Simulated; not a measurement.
Crystal: Cu3Sn.

```
Sn Cu
1.0
     0.00000    3.08303    3.08303
     3.08303    0.00000    3.08303
     3.08303    3.08303    0.00000
Sn Cu
1 3
Cartesian
  0.0000 0.0000 0.0000
  1.5415 1.5415 1.5415
  4.6245 4.6245 4.6245
  3.0830 3.0830 3.0830
```

The cell comes from a database or a generator and needn't be the stable form of this composition.

Program: an electronic-structure code. Alike in all runs: task band structure; potentials or basis built-in PAW; no spin polarisation; cell as given; k mesh 4 × 4 × 4; smearing fermi-dirac 0.05 eV; the mesh is coarse, so values aren't converged.

Order these runs on this cell by their pressure, lowest first.
A. level PBEsol; cutoff (eV) 420
B. level r2SCAN; cutoff (eV) 500
C. level LDA; cutoff (eV) 420

C (-11.4 GPa), A (-7.2 GPa), B (-5.5 GPa).

Caveats: all runs use coarse meshes; the PAW data sets come from PBE, with cores solved anew for the run's functional, which leaves a small shift of forces and pressure.

Not every run made on this cell is shown here.

Wall time of the runs with 4 atoms in the input: PBEsol band structure, 3.9 s; LDA band structure, 6 s; r2SCAN band structure, 8.2 s. They ran on 2 threads of Arm Neoverse V2. This isn't a like-for-like benchmark. The hosts were shared with other jobs. The program was a development build.
